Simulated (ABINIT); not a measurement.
Set up this calculation in ABINIT 10.8.3 (patched build), as the native input.

```
Task                                            : equation of state
Functional                                      : PBE
Dispersion                                      : D3
Potentials or basis                             : JTH PAW PBE v2.0
Cutoff                                          : 707 eV
k mesh                                          : 10 × 10 × 10
Occupations                                     : fermi-dirac, width 0.05 eV
Spin                                            : no spin polarisation
Fine-grid cutoff                                : 1306.15 eV
Exchange and correlation inside the PAW spheres : full angular mesh (pawxcdev 0, this build's default; the released program takes 1)
```

The system is TaN.

```
CELL_PARAMETERS angstrom
0.00000 2.21132 2.21132
2.21132 0.00000 2.21132
2.21132 2.21132 0.00000
ATOMIC_POSITIONS crystal
Ta 0.50000 0.50000 0.50000
N 0.00000 0.00000 0.00000
```

The cell comes from a database or a generator and needn't be the stable form of this composition.

These files were run (other wordings do the same):

run.abi

```
# Datasets: one volume each
ndtset 7
getwfk -1
scalecart1 3*0.9795861087
scalecart2 3*0.9864848297
scalecart3 3*0.9932883884
scalecart4 3*1.0000000000
scalecart5 3*1.0066227096
scalecart6 3*1.0131594038
scalecart7 3*1.0196128224

# Pseudopotentials
pp_dirpath "./"
pseudos "Ta.GGA_PBE-JTH.xml, N.GGA_PBE-JTH.xml"

# Structure
acell 3*1.0
rprim
     0.0000000000     4.1787948431     4.1787948431
     4.1787948431     0.0000000000     4.1787948431
     4.1787948431     4.1787948431     0.0000000000
ntypat 2
znucl 73 7
natom 2
typat 1 2
xred
     0.5000000000     0.5000000000     0.5000000000
     0.0000000000     0.0000000000     0.0000000000

# Plane-wave basis
ecut 26.0
pawecutdg 48.0

# k points
kptopt 1
ngkpt 10 10 10
nshiftk 1
shiftk 0.0 0.0 0.0

# Exchange and correlation
ixc 11
vdw_xc 6

# Bands and occupations
nband 13
occopt 3
tsmear 0.00183747

# SCF cycle
nstep 100
tolvrs 1.0e-9

# Output
iomode 3
prtwf 1
prtden 0
prteig 0
prtebands 0
enunit 2
```

Potentials or basis: JTH PAW PBE v2.0.

Command:

```console
$ abinit run.abi > log 2>&1
```

It gave:

```
Equilibrium volume                      : 10.54 Å³/atom
Bulk modulus                            : 350 GPa
Pressure derivative of the bulk modulus : 4.5
```

Caveat: pressures at fixed basis lie under the slope of the energies.

Wall time 2.4 min on 1 thread of Arm Neoverse V1, on a shared host, peak memory 0.16 GiB.
